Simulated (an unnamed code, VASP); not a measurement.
CaB: VASP beside the unnamed code

INCAR

```
ALGO = Normal
EDIFF = 1E-7
EDIFFG = -0.01
ENCUT = 600
GGA = PE
IBRION = 2
ISIF = 3
ISMEAR = 0
LASPH = True
LCHARG = False
LREAL = False
LWAVE = False
NELM = 100
NSW = 80
PREC = Accurate
SIGMA = 0.1
```

Contents of KPOINTS:

```
k-points
0
Gamma
  14 14 14
```

File POSCAR:

```
CaB
1.0
    3.2639295597      0.0000000000      0.0000000000
    0.0000000000      3.2639295597      0.0000000000
    0.0000000000      0.0000000000      3.2639295597
Ca B
1 1
Direct
    0.0000000000      0.0000000000      0.0000000000
    0.5000000000      0.5000000000      0.5000000000
```

Input for the unnamed code:

```yaml
crystal:
  lattice:
    - [3.2639295597, 0.0, 0.0]
    - [0.0, 3.2639295597, 0.0]
    - [0.0, 0.0, 3.2639295597]
  atoms:
    - { symbol: Ca, position: [0.0, 0.0, 0.0] }
    - { symbol: B, position: [0.5, 0.5, 0.5] }
basis:
  ecutwfc: 420
kpoints:
  mp_grid: { grid: [14, 14, 14] }
hamiltonian:
  xc: pbe
scf:
  occupations: { method: gaussian, width: 0.1 }
output:
  forces: true
  stress: true
  eigenvalues: true
relax:
  adjacent_minimum: "off"
  f_tol: 0.01
  max_steps: 60
  cell: { stress_tol: 0.1 }
```

Alike in both runs: task relaxation of cell and atoms; functional PBE; k mesh 14 × 14 × 14; occupations gaussian, width 0.1 eV; no spin polarisation.

```csv
,VASP,unnamed code
version,VASP 6.6.1,unnamed code
potentials or method,"VASP PAW PBE potentials, release 64 (Ca_sv, B)","scalar-relativistic, plane waves, PAW"
plane-wave cutoff (eV),600,420
valence electrons in the cell,13,13
```

|  | VASP | unnamed code | unnamed code less VASP |
| --- | --- | --- | --- |
| gap on the k mesh at the Fermi level, each at its own relaxed structure (eV) | none | none | - |
| relaxed volume (Å³/atom) | 17.45 | 17.39 | -0.069 |
| relaxed cell length with the largest relative difference (Å) | 3.268 | 3.264 | -0.0043 |

A gap of «none» marks a metal or a gap that the smearing closes.

PBE usually gives volumes a little too large and moduli too small. Zero-point motion and thermal expansion aren't in these numbers.
